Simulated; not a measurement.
# Electric field gradients in KMgH3

```xyz
5
Lattice="4.0250 0.0000 0.0000 0.0000 4.0250 0.0000 0.0000 0.0000 4.0250" Properties=species:S:1:pos:R:3 pbc="T T T"
K     0.0000    0.0000    0.0000
Mg    2.0125    2.0125    2.0125
H     0.0000    2.0125    2.0125
H     2.0125    0.0000    2.0125
H     2.0125    2.0125    0.0000
```

Atoms are numbered in the order listed.

The cell is COD entry 1539294, as deposited and not checked against the literature; nothing was relaxed.

All numbers are computed: DFT, PBE, all-electron PAW with datasets made for the crystal, scalar-relativistic; DFT, PBE, PAW with the program's default frozen-core files, scalar-relativistic.

For the crystal-made all-electron datasets (AE datasets): a Γ-centred 6×6×6 k mesh, Fermi–Dirac smearing of 0.03 eV, cutoff 220 eV (chosen by the program for this cell), no spin polarisation. PAW takes a cutoff of 420 eV at this cell. The runs share mesh, smearing and spin set-up.

Vzz is the principal value of largest size of the traceless field-gradient tensor, in 10²¹ V/m², and η = (Vxx − Vyy)/Vzz with |Vzz| ≥ |Vyy| ≥ |Vxx|.

| site | site symmetry | Vzz (η), AE datasets | Vzz (η), PAW |
| --- | --- | --- | --- |
| K1 | m-3m | 0 (under 0.004) | 0 (under 0.004) |
| Mg2 | m-3m | 0 (under 0.004) | 0 (under 0.004) |
| H3 | 4/mm.m | 0.48 (η = 0.00) | 0.50 (η = 0.00) |

The Cartesian tensor at H3 from AE datasets, in 10²¹ V/m²:

```
 0.48  0.00  0.00
 0.00 -0.24  0.00
 0.00  0.00 -0.24
```

Time and hardware: of two timed runs behind this (inputs of 5 atoms), the shorter took 8.8 s of wall time and the longer 21 s, on 2 threads (processor not recorded). The program was a development build.
